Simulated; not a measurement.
**CdO: varying the input**

Aim: change settings of a sound input for CdO at random, sound and unsound, see how each run ends, and step back from each failure until it runs.

Computed with an electronic-structure code (DFT PBE, scalar-relativistic, plane waves, PAW for the reference; the trials change it, as their inputs show, unless a step's input says otherwise).

9 further runs of the same task are left out: 3 that didn't finish, 6 set aside as unsound or not needed.

**1. The system as given**

The structure is cubic, space group Fm-3m (No. 225). The conventional cell has a = 4.722 Å, b = 4.722 Å, c = 4.722 Å, α = 90.00°, β = 90.00°, γ = 90.00°. Cd (site symmetry m-3m) has 6 O at 2.36 Å as nearest neighbours. O (site symmetry m-3m) has 6 Cd at 2.36 Å as nearest neighbours.

Structure file:

```
CELL_PARAMETERS angstrom
0.00000 2.36099 2.36099
2.36099 0.00000 2.36099
2.36099 2.36099 0.00000
ATOMIC_POSITIONS crystal
Cd 0.00000 0.00000 0.00000
O 0.50000 0.50000 0.50000
```

The structure comes from the Materials Project (structure only); it is used as listed.

**2. The reference input**

File input.yaml:

```yaml
crystal:
  lattice:
    - [0.0, 2.3609927699, 2.3609927699]
    - [2.3609927699, 0.0, 2.3609927699]
    - [2.3609927699, 2.3609927699, 0.0]
  atoms:
    - { symbol: Cd, position: [0.0, 0.0, 0.0] }
    - { symbol: O, position: [0.5, 0.5, 0.5] }
basis:
  ecutwfc: 420
kpoints:
  mp_grid: { grid: [6, 6, 6] }
hamiltonian:
  xc: pbe
scf:
  occupations: { method: gaussian, width: 0.1 }
output:
  forces: true
  stress: true
  eigenvalues: true
```

It was run beforehand and gave: -4410.7158 eV/atom at zero smearing, pressure 3.95 GPa, largest force 0.000 eV/Å, no gap on the mesh, in 6 SCF cycles and 2.1 s.

These settings were drawn at random to show what each does; none of the numbers is a converged property of the crystal. Energies are extrapolated to zero smearing. Many trials also carry a cap on SCF cycles, which stays when other changes are undone.

**3. Trial 1**

input.yaml, as its differences from that of step 2:

```diff
@@ -9,3 +9,3 @@
 basis:
-  ecutwfc: 420
+  ecutwfc: 520
 kpoints:
@@ -16,2 +16,3 @@
   occupations: { method: gaussian, width: 0.1 }
+  max_iter: 60
 output:
```

Command:

```
$ dft run input.yaml --threads 1 --pin off --max-ram 1331MiB --backend cpu --events-out ev --progress --plain --runs-dir out
```

Standard output (excerpt; [...] marks lines left out):

```text
[...]
SCF converged after 6 iterations
Free energy (F): -8821.440446 eV
[...]
E sigma→0 (E₀):  -8821.439813 eV
Entropy (-TS):   -0.001265 eV (-0.633 meV/atom)
Fermi energy:    12.487980 eV
[...]
--- Forces (eV/Å), atoms counted from 1 ---
  atom   1  Cd    -0.00000000     0.00000000     0.00000000
  atom   2  O      0.00000000    -0.00000000     0.00000000
[...]
--- Stress (GPa, compression-positive) ---
        3.940546      -0.000000       0.000000
        0.000000       3.940546       0.000000
       -0.000000      -0.000000       3.940546
  P = ⅓ Tr σ = 3.9405 GPa (39.405 kbar)
--- Band table (eV; the first three rows and the last of 16) ---
  k-point 0: bands = ["-88.0035", "-49.0907", "-49.0907", "-49.0907", "-4.8507", "5.7262", "5.7262", "5.7262", "6.0207", "6.0207", "11.0951", "11.0951", "11.0951", "11.9663", "26.9111", "29.3390", "29.3390"]
[...]
```

Run time: 2.2 s. Hardware: 1 thread of an x86-64 CPU, shared host; peak memory 0.29 GiB.

The run converges in 6 SCF iterations on 16 irreducible k-points: energy 4.09 meV per atom below the reference, pressure 3.94 GPa, no gap on the mesh.

**4. Trial 2**

input.yaml, as its differences from that of step 2:

```diff
@@ -14,4 +14,8 @@
   xc: pbe
+  dispersion: d3bj
+  pseudopotentials: { kind: nc, source: vasp }
 scf:
-  occupations: { method: gaussian, width: 0.1 }
+  occupations: { method: fixed, width: 0.1 }
+  lower_state_search: "off"
+  max_iter: 86
 output:
```

Command:

```
$ dft run input.yaml --threads 1 --pin off --max-ram 1331MiB --backend cpu --events-out ev --progress --plain --runs-dir out
```

Standard output:

```text
Error: YAML parse error: error: line 16 column 41: unknown variant `vasp`, expected one of jth, dft, spms
  --> <input>:16:41
   |
14 |   xc: pbe
15 |   dispersion: d3bj
16 |   pseudopotentials: { kind: nc, source: vasp }
   |                                         ^ unknown variant `vasp`, expected one of jth, dft, spms
17 | scf:
18 |   occupations: { method: fixed, width: 0.1 }
   |
```

Run time: 0.04 s. Hardware: 1 thread, shared host; peak memory 0.05 GiB.

The program refuses the input.

**5. Trial 2, with the potentials set back**

input.yaml, as its differences from that of step 4:

```diff
@@ -15,3 +15,2 @@
   dispersion: d3bj
-  pseudopotentials: { kind: nc, source: vasp }
 scf:
```

Command:

```
$ dft run input.yaml --threads 1 --pin off --max-ram 1331MiB --backend cpu --events-out ev --progress --plain --runs-dir out
```

Standard output (excerpt; [...] marks lines left out):

```text
Warning: scf.occupations.width is set but nothing reads it: it is the width of a smearing, and this deck's scf.occupations.method fills the bands without one; leave width out of the next deck (a restart compares it), or set method to a smearing (fermi_dirac, gaussian, methfessel_paxton, cold)
Warning: RAYON_NUM_THREADS=1 ignored (pool sized by the plan → 1); use --threads N
[...]
Pseudopotentials: kind: paw
Pseudopotential: Cd, paw, valence charge 20, recommended cutoff 420 eV (normal), Cd.paw
Pseudopotential: O, paw, valence charge 6, recommended cutoff 420 eV (normal), O.paw
Functional definition: PBE
[...]
Crystal: 2 atoms, lattice volume = 26.322 Å³
Basis set: ecut = 420 eV, 531 PW (Γ), exchange–correlation on 48×48×48 points (8 copies of the dense FFT grid, shifted against one another)
Bands: 17, of which v1, the nominal top of the filled ones, is band 13 counted from 1 (12 counted from 0)
Symmetry: 48 space group operations
Space group: Fm-3m (ITA 225), of the structure as read, at distance tolerance 3.0e-5 Å
k-points: 16 of 216
[...]
SCF iter   1: F=—  HF=-8822.006202 eV  |F-HF|=—  |Δ(HF+E_count)|=         —  Δρ=1.28e-3  dr2=2.95e-4  ethr=1.77e-3  ⟨swp⟩=4.2  Hψ=1069  notcnv=0  defer=27
[...]
SCF iter   6: F=-8822.006611 eV  HF=-8822.006611 eV  |F-HF|=1.42e-9  |Δ(HF+E_count)|=   8.25e-8  Δρ=2.73e-6  dr2=1.72e-9  ethr=7.45e-11  ⟨swp⟩=5.0  Hψ=1209  notcnv=0
[...]
SCF converged after 6 iterations
Free energy (F): -8822.006611 eV
[...]
E sigma→0 (E₀):  -8822.006611 eV
Fermi energy:    12.411806 eV
[...]
--- Forces (eV/Å), atoms counted from 1 ---
  atom   1  Cd    -0.00000000    -0.00000000    -0.00000000
  atom   2  O      0.00000000    -0.00000000    -0.00000000
[...]
--- Stress (GPa, compression-positive) ---
        0.337018       0.000000      -0.000000
        0.000000       0.337018       0.000000
       -0.000000       0.000000       0.337018
  P = ⅓ Tr σ = 0.3370 GPa (3.370 kbar)
--- Band table (eV; the first three rows and the last of 16) ---
  k-point 0: bands = ["-87.9930", "-49.0832", "-49.0832", "-49.0832", "-4.8389", "5.7291", "5.7291", "5.7291", "6.0246", "6.0246", "11.1079", "11.1079", "11.1079", "11.9703", "26.9157", "29.3429", "29.3429"]
[...]
```

Wall time 2.2 s (1 thread of an x86-64 CPU, shared host); peak memory 0.28 GiB.

The run converges in 6 SCF iterations on 16 irreducible k-points: pressure 0.34 GPa, no gap on the mesh. It warns that bands overlap at the filling.

**6. Trial 3**

input.yaml, as its differences from that of step 2:

```diff
@@ -9,3 +9,4 @@
 basis:
-  ecutwfc: 420
+  ecutwfc: 30
+  xc_grid: 4
 kpoints:
@@ -13,5 +14,6 @@
 hamiltonian:
-  xc: pbe
+  xc: rpbe
 scf:
-  occupations: { method: gaussian, width: 0.1 }
+  occupations: { method: cold, width: 0.054 }
+  max_iter: 65
 output:
```

Command:

```
$ dft run input.yaml --threads 1 --pin off --max-ram 1331MiB --backend cpu --events-out ev --progress --plain --runs-dir out
```

Standard output:

```text
Error: inconsistent input (basis.ecutwfc, kpoints): the smallest per-k basis holds n_pw = 6 plane waves (k-point 12, counted from 0 among those solved) but the deck needs at least 14 band(s) per channel, and no run solves more bands than the smallest per-k basis has plane waves; raise basis.ecutwfc until the smallest per-k basis, which caps the automatic band count, holds at least 14 plane waves
```

It took 0.41 s on 1 thread, shared host; peak memory 0.09 GiB.

The program refuses the input.

**7. Trial 3, with the wavefunction cutoff set back**

input.yaml, as its differences from that of step 6:

```diff
@@ -9,3 +9,3 @@
 basis:
-  ecutwfc: 30
+  ecutwfc: 420
   xc_grid: 4
```

Command:

```
$ dft run input.yaml --threads 1 --pin off --max-ram 1331MiB --backend cpu --events-out ev --progress --plain --runs-dir out
```

Standard output (excerpt; [...] marks lines left out):

```text
Warning: RAYON_NUM_THREADS=1 ignored (pool sized by the plan → 1); use --threads N
[...]
Pseudopotentials: kind: paw
Pseudopotential: Cd, paw, valence charge 20, recommended cutoff 420 eV (normal), Cd.paw
Pseudopotential: O, paw, valence charge 6, recommended cutoff 420 eV (normal), O.paw
Functional definition: RPBE
[...]
Crystal: 2 atoms, lattice volume = 26.322 Å³
Basis set: ecut = 420 eV, 531 PW (Γ), exchange–correlation on 96×96×96 points (64 copies of the dense FFT grid, shifted against one another)
Bands: 17, of which v1, the nominal top of the filled ones, is band 13 counted from 1 (12 counted from 0)
Symmetry: 48 space group operations
Space group: Fm-3m (ITA 225), of the structure as read, at distance tolerance 3.0e-5 Å
k-points: 16 of 216
[...]
SCF iter   1: F=—  HF=-8831.367821 eV  |F-HF|=—  |Δ(HF+E_count)|=         —  Δρ=6.08e-3  dr2=7.86e-3  ethr=1.77e-3  ⟨swp⟩=5.2  Hψ=1190  notcnv=0
[...]
SCF converged after 6 iterations
Stability not checked: this state was not tested for a lower state beside it, because cold or Methfessel-Paxton smearing, or corrected tetrahedra, fill the levels in a way that the test cannot read (fill_not_monotonic; see scf.lower_state_search)
Free energy (F): -8831.366049 eV
[...]
E sigma→0 (E₀):  -8831.366340 eV
Entropy (-TS):   0.000875 eV (0.437 meV/atom)
Fermi energy:    12.578578 eV
[...]
--- Forces (eV/Å), atoms counted from 1 ---
  atom   1  Cd    -0.00000000     0.00000000    -0.00000000
  atom   2  O      0.00000000    -0.00000000    -0.00000000
[...]
--- Stress (GPa, compression-positive) ---
        8.386408      -0.000000      -0.000000
       -0.000000       8.386408      -0.000000
        0.000000       0.000000       8.386408
  P = ⅓ Tr σ = 8.3864 GPa (83.864 kbar)
--- Band table (eV; the first three rows and the last of 16) ---
  k-point 0: bands = ["-87.8805", "-48.9736", "-48.9736", "-48.9736", "-4.7681", "5.8533", "5.8533", "5.8533", "6.1486", "6.1486", "11.2639", "11.2639", "11.2639", "12.1987", "27.1737", "29.5648", "29.5648"]
[...]
```

It took 2.1 s on 1 thread of an x86-64 CPU, shared host; peak memory 0.32 GiB.

The run converges in 6 SCF iterations on 16 irreducible k-points: pressure 8.39 GPa, no gap on the mesh.

**8. Trial 4**

input.yaml, as its differences from that of step 2:

```diff
@@ -8,4 +8,4 @@
     - { symbol: O, position: [0.5, 0.5, 0.5] }
-basis:
-  ecutwfc: 420
+total_charge: -0.1
+basis: {}
 kpoints:
```

Command:

```
$ dft run input.yaml --threads 1 --pin off --max-ram 1331MiB --backend cpu --events-out ev --progress --plain --runs-dir out
```

Standard output (excerpt; [...] marks lines left out):

```text
Warning: RAYON_NUM_THREADS=1 ignored (pool sized by the plan → 1); use --threads N
[...]
Pseudopotentials: kind: paw
Pseudopotential: Cd, paw, valence charge 20, recommended cutoff 420 eV (normal), Cd.paw
Pseudopotential: O, paw, valence charge 6, recommended cutoff 420 eV (normal), O.paw
Functional definition: PBE
[...]
Crystal: 2 atoms, lattice volume = 26.322 Å³
Basis set: ecut = 420 eV, 531 PW (Γ), exchange–correlation on 48×48×48 points (8 copies of the dense FFT grid, shifted against one another)
Bands: 18, of which v1, the nominal top of the filled ones, is band 13 counted from 1 (12 counted from 0)
Symmetry: 48 space group operations
Space group: Fm-3m (ITA 225), of the structure as read, at distance tolerance 3.0e-5 Å
k-points: 16 of 216
[...]
SCF iter   1: F=—  HF=-8820.085686 eV  |F-HF|=—  |Δ(HF+E_count)|=         —  Δρ=2.23e-2  dr2=1.11e-1  ethr=1.77e-3  ⟨swp⟩=5.1  Hψ=1253  notcnv=0
[...]
SCF iter   6: F=-8820.045240 eV  HF=-8820.045240 eV  |F-HF|=1.21e-9  |Δ(HF+E_count)|=   5.61e-9  Δρ=3.58e-6  dr2=1.70e-9  ethr=2.55e-10  ⟨swp⟩=5.0  Hψ=1113  notcnv=0
[...]
SCF converged after 6 iterations
Free energy (F): -8820.045240 eV
[...]
E sigma→0 (E₀):  -8820.044557 eV
Entropy (-TS):   -0.001366 eV (-0.683 meV/atom)
Fermi energy:    14.540267 eV
[...]
--- Forces (eV/Å), atoms counted from 1 ---
  atom   1  Cd    -0.00000000    -0.00000000    -0.00000000
  atom   2  O      0.00000000    -0.00000000    -0.00000000
[...]
--- Stress (GPa, compression-positive) ---
        5.472170      -0.000000       0.000000
       -0.000000       5.472170       0.000000
        0.000000      -0.000000       5.472170
  P = ⅓ Tr σ = 5.4722 GPa (54.722 kbar)
--- Band table (eV; the first three rows and the last of 16) ---
  k-point 0: bands = ["-88.0311", "-49.1174", "-49.1174", "-49.1174", "-4.8138", "5.6866", "5.6866", "5.6866", "5.9845", "5.9845", "11.1445", "11.1445", "11.1445", "11.9134", "26.7837", "29.2649", "29.2649", "29.2649"]
[...]
```

Run time: 2 s. Hardware: 1 thread of an x86-64 CPU, shared host; peak memory 0.29 GiB.

The run converges in 6 SCF iterations on 16 irreducible k-points: pressure 5.47 GPa (with the neutralising background of the charged cell), no gap on the mesh.

**9. Trial 5**

input.yaml, as its differences from that of step 2:

```diff
@@ -11,5 +11,5 @@
 kpoints:
-  mp_grid: { grid: [6, 6, 6] }
+  mp_grid: { kspacing: 1.3 }
 hamiltonian:
-  xc: pbe
+  xc: pw92
 scf:
@@ -20 +20,6 @@
   eigenvalues: true
+  populations: true
+relax:
+  adjacent_minimum: "off"
+  f_tol: 0.09
+  max_steps: 5
```

Command:

```
$ dft run input.yaml --threads 1 --pin off --max-ram 1331MiB --backend cpu --events-out ev --progress --plain --runs-dir out
```

Standard output (excerpt; [...] marks lines left out):

```text
Warning: output.stress: scf.convergence.dr2_threshold = 1e-7 eV (the SCF's general default) is looser than the 2e-10 eV advised for a printed stress (1e-10 eV for each atom of the cell: 2). What an SCF threshold leaves in a stress goes as its square root, and in the free energy as the [...]
Warning: RAYON_NUM_THREADS=1 ignored (pool sized by the plan → 1); use --threads N
[...]
Pseudopotentials: kind: paw
Pseudopotential: Cd, paw, valence charge 20, recommended cutoff 420 eV (normal), Cd.paw
Pseudopotential: O, paw, valence charge 6, recommended cutoff 420 eV (normal), O.paw
Functional definition: SPW92
[...]
Crystal: 2 atoms, lattice volume = 26.322 Å³
Basis set: ecut = 420 eV, 531 PW (Γ)
Bands: 17, of which v1, the nominal top of the filled ones, is band 13 counted from 1 (12 counted from 0)
Symmetry: 48 space group operations
Space group: Fm-3m (ITA 225), of the structure as read, at distance tolerance 3.0e-5 Å
k-points: 3 of 8
[...]
SCF converged after 6 iterations
Free energy (F): -8671.677751 eV
[...]
E sigma→0 (E₀):  -8671.663194 eV
Entropy (-TS):   -0.029112 eV (-14.556 meV/atom)
Fermi energy:    12.349285 eV
[...]
--- Forces (eV/Å), atoms counted from 1 ---
  atom   1  Cd     0.00000000     0.00000000     0.00000000
  atom   2  O      0.00000000     0.00000000     0.00000000
[...]
--- Stress (GPa, compression-positive) ---
       -0.438205       0.000000      -0.000000
       -0.000000      -0.438205       0.000000
       -0.000000      -0.000000      -0.438205
  P = ⅓ Tr σ = -0.4382 GPa (-4.382 kbar)
--- Band table (eV) ---
  k-point 0: bands = ["-88.2686", "-49.4284", "-49.4284", "-49.4284", "-4.7360", "5.2646", "5.2646", "5.2646", "5.5540", "5.5540", "10.9658", "10.9658", "10.9658", "11.5143", "26.3183", "28.7867", "28.7867"]
[...]
--- Relaxed structure (1 steps of the walk, 1 accepted, 0 SCFs on fresh bases) ---
  F+E_penalty+E_count = -8671.67775054 eV   max|allowed force component| = 1.629e-26 eV/Å
  atoms:
    - { symbol: Cd, position: [0.0, 0.0, 0.0] }
    - { symbol: O, position: [0.5, 0.5, 0.5] }
--- Löwdin populations: 2 sites ---
  site symbol       q [e]
     0     Cd     18.6052
     1      O      7.2057
  spilling = 0.007275 (of n_electrons = 26.000000)
```

It took 1.3 s on 1 thread of an x86-64 CPU, shared host; peak memory 0.28 GiB.

The relaxation ends after 1 steps and 6 SCF iterations, 0.00 meV per atom under its start, at 13.16 Å³/atom: pressure -0.44 GPa, no gap on the mesh.

**10. Results**

```
trial                                                                               keys drawn  first outcome                 set back  last run, energy against the reference (per atom)  its CPU time
    1                                                  the wavefunction cutoff, the SCF limits      converged                     none                                          -4.09 meV         1.9 s
    2  the dispersion correction, the occupations, the potentials, the search for lower states        refused           the potentials                                                n/a         1.9 s
    3     the wavefunction cutoff, the occupations, the functional, the grid and accuracy keys        refused  the wavefunction cutoff                                                n/a           2 s
    4                                                      the charge, the wavefunction cutoff      converged                     none                                                n/a         1.9 s
    5                                the k-points, the outputs asked, the task, the functional      converged                     none                                                n/a         1.2 s
```

Of the 5 drawn inputs in this table 3 converged at once. Energies (at zero smearing) are compared only where functional, U, dispersion, potentials, charge, fields and number of atoms are the reference's. Settings here are deliberately varied, not converged.
